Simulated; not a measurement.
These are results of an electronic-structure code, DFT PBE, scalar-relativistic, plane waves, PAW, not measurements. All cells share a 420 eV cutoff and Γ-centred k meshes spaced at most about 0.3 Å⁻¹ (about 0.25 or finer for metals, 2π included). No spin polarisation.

These are static total energies at zero pressure.

Compare these two cells of Bi2Te2Se, each relaxed at this level.

A.

```xyz
5
Lattice="5.3490 0.0000 0.0000 0.0000 5.3490 0.0000 0.0000 0.0000 6.4702" Properties=species:S:1:pos:R:3 pbc="T T T"
Bi    0.0000    2.6745    0.7636
Bi    2.6745    0.0000    0.7636
Te    0.0000    2.6745    4.3308
Te    2.6745    0.0000    4.3308
Se    2.6745    2.6745    3.7157
```

B.

```xyz
5
Lattice="5.4701 0.0000 0.0000 -2.7351 4.7372 0.0000 0.0000 0.0000 8.5549" Properties=species:S:1:pos:R:3 pbc="T T T"
Bi    0.0000    0.0000    5.8812
Bi    0.0000    0.0000    2.6737
Te    0.0000    3.1582    4.2774
Te    2.7351    1.5791    4.2774
Se    0.0000    0.0000    0.0000
```

**Question.** Which is lower in energy, and by how much?

**Answer.** A is lower, by 46 meV/atom. A has space group P4mm (No. 99), 37.0 Å³/atom and no gap on its mesh; B has space group P6/mmm (No. 191), 44.3 Å³/atom and no gap. Counting Se or Te atoms around Bi (for each partner element, those within 1.25 times its shortest distance or 1.15 times the sum of covalent radii, where it is the nearest in units of that sum or under 1.3; a plus sign parts groups by distance over the sum of covalent radii), A has Bi 1+1 and B has Bi 1+6. The denser one is the lower, and pressure would at first widen the difference. Even the lower one lies +0.24 eV/atom against the reference forms of the elements (uncorrected), so neither is stable at this level. In A, around Bi lie 1 Te at 2.90 Å and 1 Te at 3.57 Å; around Te lie 2 Se at 2.74 Å and 1 Bi at 2.90 Å; around Se lie 4 Te at 2.74 Å. In B, around Bi lie 1 Se at 2.67 Å, 1 Bi at 3.21 Å and 6 Te at 3.54 Å; Te has 3 Te at 3.16 Å and 6 Bi at 3.54 Å; Se has 2 Bi at 2.67 Å. Both come from invented guesses. The lowest form computed isn't among them: it has space group R-3m (No. 166), 35.0 Å³/atom, is reached from a Materials Project cell and lies 0.55 eV/atom below the best shown.

These runs have no spin–orbit coupling, which can matter for Bi and Te. Cells relaxed within their symmetry can be saddle points. Some structure types and database cells were kept out of the candidates from the start, so a known form may be missing.
